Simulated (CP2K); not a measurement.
In2Au under changes of volume

One of the cells (22.907 Å³/atom); the others are scaled copies at fixed shape and fractional positions:

```xyz
3
Lattice="4.5976 0.0000 0.0000 2.2988 3.9816 0.0000 2.2988 1.3272 3.7539" Properties=species:S:1:pos:R:3 pbc="T T T"
Au    0.0000    0.0000    0.0000
In    6.8964    3.9816    2.8154
In    2.2988    1.3272    0.9385
```

- Program: CP2K 2026.2
- Functional: PBEsol
- Potentials or basis: POTENTIAL_UZH Au GTH-PBE-q11, In GTH-PBE-q13; TZVP-MOLOPT-PBE-GTH basis
- Density cutoff: 8163 eV
- k mesh: 7 × 7 × 7
- Occupations: fermi-dirac, width 0.05 eV
- Spin: no spin polarisation

```tsv
volume (Å³/atom)	energy over the lowest point (meV/atom)	pressure (GPa)
21.532	59.36	9.1
21.990	37.00	6.8
22.448	20.74	4.8
22.907	9.84	3.1
23.365	?	?
23.823	0.00	0.4
24.281	0.22	-0.7
```

**Question.** What does the run at 23.365 Å³/atom give?

**Answer.** Energy over the lowest point 3.15 meV/atom; pressure 1.7 GPa.

Worked out: A Birch-Murnaghan fit of order 3 (a polynomial in V^(-2/3)) to the other rows has its minimum at 24.03 Å³/atom with B0 = V·E''(V) = 52 GPa (rough, since the energies scatter). It gives 3.06 meV/atom at 23.365 Å³/atom, against the run's 3.15, and -dE/dV = 1.7 GPa, against 1.7.

Energies are extrapolated to zero smearing.

Caveats: with these potentials and basis sets, volumes of gold and of layered tellurides can stand 1.5 % and more from those of plane-wave programs; the potentials were made for another functional, which shifts forces and pressure; the basis of atomic orbitals isn't converged, which shifts pressures, moduli and gaps.

Time and hardware: 7 timed runs behind this (PBEsol single point; inputs of 3 atoms) took 2.1 to 2.7 min of wall time each (median 2.3 min), on one thread of Arm Neoverse V1. Launch command: `OMP_NUM_THREADS=1 cp2k.psmp -i in2au_eos.inp -o in2au_eos.out`. The hosts were shared, so the times are rough.
